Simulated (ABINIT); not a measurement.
# Al2Ru (I4/mmm) in ABINIT: equation of state

Aim: energy against volume of Al2Ru in PBE, for its equilibrium volume and stiffness.

Everything below comes from runs of ABINIT 10.8.3 (patched build). Logs are shortened: lines on timing, memory, paths and dates and some standing lists are left out, and cuts for length are marked. The log counts tension as positive stress, the text compression.

### Step 1. The crystal as given

It takes space group I4/mmm (No. 139, tetragonal). The conventional cell has a = 3.121 Å, b = 3.121 Å, c = 8.444 Å, α = 90.00°, β = 90.00°, γ = 90.00°. Ru (site symmetry 4/mmm) has 10 Al at 2.58 to 2.88 Å as nearest neighbours. Around Al (site symmetry 4mm) lie 5 Ru at 2.58 to 2.88 Å and 5 Al at 2.69 Å.

The cell comes from a database or a generator and needn't be the stable form of this composition.

### Step 2. Equation of state, PBE

Input file run.abi:

```
# Datasets: one volume each
ndtset 7
getwfk -1
scalecart1 3*0.9795861087
scalecart2 3*0.9864848297
scalecart3 3*0.9932883884
scalecart4 3*1.0000000000
scalecart5 3*1.0066227096
scalecart6 3*1.0131594038
scalecart7 3*1.0196128224

# Pseudopotentials
pp_dirpath "./"
pseudos "Ru.GGA_PBE-JTH.xml, Al.GGA_PBE-JTH.xml"

# Structure
acell 3*1.0
rprim
    -2.9487695007     2.9487695007     7.9780563165
     2.9487695007    -2.9487695007     7.9780563165
     2.9487695007     2.9487695007    -7.9780563165
ntypat 2
znucl 44 13
natom 3
typat 1 2 2
xred
     0.0000000000     0.0000000000     0.0000000000
     0.3407978100     0.3407978100     0.0000000000
     0.6592021900     0.6592021900     0.0000000000

# Plane-wave basis
ecut 408.170794 eV
pawecutdg 30.0

# k points
kptopt 1
ngkpt 12 12 12
nshiftk 1
shiftk 0.0 0.0 0.0

# Exchange and correlation
ixc 11

# Bands and occupations
nband 15
occopt 3
tsmear 0.00183747

# SCF cycle
nstep 100
tolvrs 1.0e-9

# Output
iomode 3
prtwf 1
prtden 0
prteig 0
prtebands 0
enunit 1
```

Potentials or basis: JTH PAW PBE v2.0.

Started as:

```console
abinit run.abi > log 2>&1
```

run.abo:

```text
.Version 10.8.3 of ABINIT
 DATASET    1 : space group I4/m m m (#139); Bravais tI (body-center tetrag.)
================================================================================
 Values of the parameters that define the memory need for DATASET  1.
     intxc =       0    ionmov =       0      iscf =      17    lmnmax =      18
     lnmax =       6     mgfft =      32  mpssoang =       3    mqgrid =    3001
     natom =       3  nloc_mem =       2    nspden =       1   nspinor =       1
    nsppol =       1      nsym =      16    n1xccc =       1    ntypat =       2
    occopt =       3   xclevel =       2
       mpw =         738          nfft =       32768          nkpt =         163
 PAW method is used; the additional fine FFT grid is defined by:
   mgfftf=        45    nfftf =     91125
================================================================================
================================================================================
[... 71 lines left out ...]
 DATASET    7 : space group I4/m m m (#139); Bravais tI (body-center tetrag.)
================================================================================
 Values of the parameters that define the memory need for DATASET  7.
     intxc =       0    ionmov =       0      iscf =      17    lmnmax =      18
     lnmax =       6     mgfft =      32  mpssoang =       3    mqgrid =    3001
     natom =       3  nloc_mem =       2    nspden =       1   nspinor =       1
    nsppol =       1      nsym =      16    n1xccc =       1    ntypat =       2
    occopt =       3   xclevel =       2
       mpw =         854          nfft =       32768          nkpt =         163
 PAW method is used; the additional fine FFT grid is defined by:
   mgfftf=        48    nfftf =    110592
================================================================================
================================================================================

--------------------------------------------------------------------------------
------------- Echo of variables that govern the present computation ------------
--------------------------------------------------------------------------------
 -outvars: echo values of preprocessed input variables --------
            acell      1.0000000000E+00  1.0000000000E+00  1.0000000000E+00 Bohr
              amu      1.01070000E+02  2.69815390E+01
             ecut      1.50000000E+01 Hartree
           enunit           1
           getwfk          -1
                       outvar_i_n : Printing only first  50 k-points.
              ixc          11
           jdtset        1    2    3    4    5    6    7
                       outvar_i_n : Printing only first  50 k-points.
         kptrlatt       12    0    0      0   12    0      0    0   12
          kptrlen1     6.93257674E+01
          kptrlen2     6.98139931E+01
          kptrlen3     7.02954841E+01
          kptrlen4     7.07704680E+01
          kptrlen5     7.12391603E+01
          kptrlen6     7.17017652E+01
          kptrlen7     7.21584766E+01
            natom           3
            nband          15
           ndtset           7
            ngfft          32      32      32
          ngfftdg1         45      45      45
          ngfftdg2         45      45      45
          ngfftdg3         48      48      48
          ngfftdg4         48      48      48
          ngfftdg5         48      48      48
          ngfftdg6         48      48      48
          ngfftdg7         48      48      48
             nkpt         163
            nstep         100
             nsym          16
           ntypat           2
                       prtocc : prtvol=0, do not print more k-points.
           occopt           3
        pawecutdg      3.00000000E+01 Hartree
         pawxcdev           0
           prtden           0
        prtebands           0
           prteig           0
            rprim1    -2.8885736406E+00  2.8885736406E+00  7.8151931421E+00
                       2.8885736406E+00 -2.8885736406E+00  7.8151931421E+00
                       2.8885736406E+00  2.8885736406E+00 -7.8151931421E+00
            rprim2    -2.9089163787E+00  2.9089163787E+00  7.8702315267E+00
                       2.9089163787E+00 -2.9089163787E+00  7.8702315267E+00
                       2.9089163787E+00  2.9089163787E+00 -7.8702315267E+00
            rprim3    -2.9289785051E+00  2.9289785051E+00  7.9245107012E+00
                       2.9289785051E+00 -2.9289785051E+00  7.9245107012E+00
                       2.9289785051E+00  2.9289785051E+00 -7.9245107012E+00
            rprim4    -2.9487695007E+00  2.9487695007E+00  7.9780563165E+00
                       2.9487695007E+00 -2.9487695007E+00  7.9780563165E+00
                       2.9487695007E+00  2.9487695007E+00 -7.9780563165E+00
            rprim5    -2.9682983448E+00  2.9682983448E+00  8.0308926667E+00
                       2.9682983448E+00 -2.9682983448E+00  8.0308926667E+00
                       2.9682983448E+00  2.9682983448E+00 -8.0308926667E+00
            rprim6    -2.9875735493E+00  2.9875735493E+00  8.0830427811E+00
                       2.9875735493E+00 -2.9875735493E+00  8.0830427811E+00
                       2.9875735493E+00  2.9875735493E+00 -8.0830427811E+00
            rprim7    -3.0066031932E+00  3.0066031932E+00  8.1345285181E+00
                       3.0066031932E+00 -3.0066031932E+00  8.1345285181E+00
                       3.0066031932E+00  3.0066031932E+00 -8.1345285181E+00
          spgroup         139
           tolvrs      1.00000000E-09
           tsmear      1.83747000E-03 Hartree
            typat      1  2  2
           useylm           1
                       outvars : Printing only first  50 k-points.
           xangst1     0.0000000000E+00  0.0000000000E+00  0.0000000000E+00
                      -3.2493314452E-17 -8.4339507679E-18  2.8188219140E+00
                      -8.6303414068E-17  7.1381668980E-18  5.4524222996E+00
           xangst2     0.0000000000E+00  0.0000000000E+00  0.0000000000E+00
                      -8.3756046812E-18 -1.0511633020E-17  2.8386734265E+00
                       3.9415749728E-17 -7.5949166583E-17  5.4908209048E+00
           xangst3     0.0000000000E+00  0.0000000000E+00  0.0000000000E+00
                       9.7087564584E-18 -2.3688467915E-17  2.8582511034E+00
                       5.4150274115E-18 -3.2455859650E-17  5.5286898321E+00
           xangst4     0.0000000000E+00  0.0000000000E+00  0.0000000000E+00
                       6.7930215185E-17 -4.7554870436E-17  2.8775641967E+00
                      -3.8036618232E-17  7.7448467389E-17  5.5660469776E+00
           xangst5     0.0000000000E+00  0.0000000000E+00  0.0000000000E+00
                      -1.3445722174E-16  1.1052662669E-16  2.8966214687E+00
                       1.2153090143E-17 -5.8441828525E-17  5.6029092903E+00
           xangst6     0.0000000000E+00  0.0000000000E+00  0.0000000000E+00
                      -1.4414104434E-16  1.3454814309E-16  2.9154312259E+00
[... 10 lines left out ...]
            xcart3     0.0000000000E+00  0.0000000000E+00  0.0000000000E+00
                       1.8346890730E-17 -4.4764716701E-17  5.4013117846E+00
                       1.0232918772E-17 -6.1332685920E-17  1.0447709618E+01
            xcart4     0.0000000000E+00  0.0000000000E+00  0.0000000000E+00
                       1.2836950237E-16 -8.9865681077E-17  5.4378082414E+00
                      -7.1878791214E-17  1.4635639224E-16  1.0518304392E+01
            xcart5     0.0000000000E+00  0.0000000000E+00  0.0000000000E+00
                      -2.5408732474E-16  2.0886505406E-16  5.4738212663E+00
                       2.2966011953E-17 -1.1043905021E-16  1.0587964067E+01
            xcart6     0.0000000000E+00  0.0000000000E+00  0.0000000000E+00
                      -2.7238709730E-16  2.5425914119E-16  5.5093665559E+00
                       7.9947099535E-17 -1.1501184474E-16  1.0656719006E+01
            xcart7     0.0000000000E+00  0.0000000000E+00  0.0000000000E+00
                       2.4599210784E-16 -2.4089710280E-16  5.5444590087E+00
                      -7.1616989176E-17  8.1472212359E-17  1.0724598028E+01
             xred      0.0000000000E+00  0.0000000000E+00  0.0000000000E+00
                       3.4079781000E-01  3.4079781000E-01 -1.3387458997E-17
                       6.5920219000E-01  6.5920219000E-01 -2.5895243545E-17
            znucl       44.00000   13.00000

================================================================================

 chkinp: Checking input parameters for consistency, jdtset=   1.

 chkinp: Checking input parameters for consistency, jdtset=   2.
[... 40 lines left out ...]
 getcut: wavevector=  0.0000  0.0000  0.0000  ngfft=  45  45  45
         ecut(hartree)=     30.000   => boxcut(ratio)=   2.02461

--- Pseudopotential description ------------------------------------------------
- pspini: atom type   1  psp file is ./Ru.GGA_PBE-JTH.xml
 Pseudopotential format is: paw10
 basis_size (lnmax)=  6 (lmn_size= 18), orbitals=   0   0   1   1   2   2
 Spheres core radius: rc_sph= 2.21046734
 Shapefunction is SIN type: shapef(r)=[sin(pi*r/rshp)/(pi*r/rshp)]**2
 Radius for shape functions =  2.00219127
 Compensation charge density is not taken into account in XC energy/potential

- pspini: atom type   2  psp file is ./Al.GGA_PBE-JTH.xml
 Pseudopotential format is: paw10
 basis_size (lnmax)=  4 (lmn_size=  8), orbitals=   0   0   1   1
 Spheres core radius: rc_sph= 1.90363307
 Shapefunction is SIN type: shapef(r)=[sin(pi*r/rshp)/(pi*r/rshp)]**2
 Radius for shape functions =  1.60786206
 Compensation charge density is not taken into account in XC energy/potential

   5.46805712E+02                                ecore*ucvol(ha*bohr**3)
--------------------------------------------------------------------------------

[... 1278 lines left out ...]
-Cartesian components of stress tensor (GPa)         [Pressure= -5.6618E+00 GPa]
- sigma(1 1)=  5.26529027E+00  sigma(3 2)=  0.00000000E+00
- sigma(2 2)=  5.26529027E+00  sigma(3 1)=  0.00000000E+00
- sigma(3 3)=  6.45468862E+00  sigma(2 1)=  0.00000000E+00

== END DATASET(S) ==============================================================
================================================================================

 -outvars: echo values of variables after computation  --------
            acell      1.0000000000E+00  1.0000000000E+00  1.0000000000E+00 Bohr
           etotal1    -9.9969189400E+01
           etotal2    -9.9972043136E+01
           etotal3    -9.9974006201E+01
           etotal4    -9.9975172601E+01
           etotal5    -9.9975621832E+01
           etotal6    -9.9975428063E+01
           etotal7    -9.9974654098E+01
            fcart1    -0.0000000000E+00 -5.7824115866E-19 -2.8912057933E-19
                       3.3405567452E-19  1.4905379918E-18 -5.6969871677E-03
                      -3.3405567452E-19 -9.1229683318E-19  5.6969871677E-03
            fcart2     3.9756464840E-19  1.0844406907E-19 -0.0000000000E+00
                      -1.2005775404E-18  1.1123870943E-18 -4.1142394064E-03
                       8.0301289198E-19 -1.2208311633E-18  4.1142394064E-03
            fcart3    -0.0000000000E+00  2.8912057933E-19  1.4456028966E-19
                      -7.0545096598E-19 -4.1633038665E-19 -2.6528805436E-03
                       7.0545096598E-19  1.2720980732E-19  2.6528805436E-03
            fcart4     7.2280144832E-20 -0.0000000000E+00  7.2280144832E-20
[... 52 lines left out ...]
           xangst3     0.0000000000E+00  0.0000000000E+00  0.0000000000E+00
                       9.7087564584E-18 -2.3688467915E-17  2.8582511034E+00
                       5.4150274115E-18 -3.2455859650E-17  5.5286898321E+00
           xangst4     0.0000000000E+00  0.0000000000E+00  0.0000000000E+00
                       6.7930215185E-17 -4.7554870436E-17  2.8775641967E+00
                      -3.8036618232E-17  7.7448467389E-17  5.5660469776E+00
           xangst5     0.0000000000E+00  0.0000000000E+00  0.0000000000E+00
                      -1.3445722174E-16  1.1052662669E-16  2.8966214687E+00
                       1.2153090143E-17 -5.8441828525E-17  5.6029092903E+00
           xangst6     0.0000000000E+00  0.0000000000E+00  0.0000000000E+00
                      -1.4414104434E-16  1.3454814309E-16  2.9154312259E+00
                       4.2306183123E-17 -6.0861647177E-17  5.6392928373E+00
           xangst7     0.0000000000E+00  0.0000000000E+00  0.0000000000E+00
                       1.3017341744E-16 -1.2747725689E-16  2.9340013522E+00
                      -3.7898078560E-17  4.3113238073E-17  5.6752128684E+00
             xred      0.0000000000E+00  0.0000000000E+00  0.0000000000E+00
                       3.4079781000E-01  3.4079781000E-01 -1.3387458997E-17
                       6.5920219000E-01  6.5920219000E-01 -2.5895243545E-17
 Calculation completed.
```

Run time: 7.4 min. Hardware: 1 thread of Arm Neoverse V2, shared host; peak memory 0.21 GiB.

What came out:

| Property | Result |
| --- | --- |
| Equilibrium volume | 14.03 Å³/atom |
| Bulk modulus at fixed shape and positions | 171 GPa |
| Pressure derivative of the bulk modulus | 4.5 |

Energy against volume, from the lowest point:
| volume (Å³/atom) | energy (meV/atom) |
| --- | --- |
| 12.884 | 58.35 |
| 13.158 | 32.46 |
| 13.432 | 14.65 |
| 13.706 | 4.07 |
| 13.980 | 0.00 |
| 14.255 | 1.76 |
| 14.529 | 8.78 |

Caveat: pressures at fixed basis lie under the slope of the energies; the cell was scaled at fixed shape and fractional positions, which overstates the stiffness of a crystal with free parameters, most of all of layers and chains.
